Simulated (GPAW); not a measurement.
Crystal: HfRu.

```
Hf Ru
1.0
     3.33305   -0.24053   -0.04980
    -0.24053    2.89940    0.07936
    -0.04980    0.07936    3.08062
Hf Ru
1 1
Direct
  0.96311 0.03773 0.09387
  0.53689 0.46227 0.40613
```

The cell isn't the ideal one: all atoms moved at random, sigma 0.25 Å a component, cell strained at random, sigma 0.1.

| Property | Result |
| --- | --- |
| Program | GPAW 26.7.0 |
| Task | relaxation of the atoms |
| Functional | PBE |
| Dispersion | D3(BJ) |
| Potentials or basis | GPAW PAW data sets (gpaw-data 1.2.1) |
| Cutoff | 600 eV |
| Basis | pw |
| k mesh | 7 × 8 × 7 |
| Occupations | fermi-dirac, width 0.05 eV |
| Spin | no spin polarisation |

At the start: volume 14.78 Å³/atom.

**Question.** Where does the relaxation end?

**Answer.** Over 9 steps the energy falls by 1144.0 meV/atom; space group P-1 (No. 2, to 0.05 Å).

Step by step:
```csv
step,energy change (eV),largest force (eV/Å)
1,0.0000,7.2521
2,-1.2051,4.6003
3,-2.2003,1.0677
4,-2.2493,0.7580
5,-2.2689,0.5729
6,-2.2858,0.2295
7,-2.2874,0.1207
8,-2.2879,0.0522
9,-2.2879,0.0173
```

Final structure:
```xyz
2
Lattice="3.3331 -0.2405 -0.0498 -0.2405 2.8994 0.0794 -0.0498 0.0794 3.0806" Properties=species:S:1:pos:R:3 pbc="T T T"
Hf    3.3327   -0.2407   -0.0493
Ru    1.5218    1.3692    1.5546
```

Caveat: the real-space grid changes only in steps as the cell moves; pairwise dispersion overbinds metals, which lowers pressure and volume.

Time and hardware: the PBE+D3(BJ) relaxation behind this (2 atoms in its input) took 12 min of wall time on one thread of Arm Neoverse V1. The host was shared with other jobs, which can slow a run.
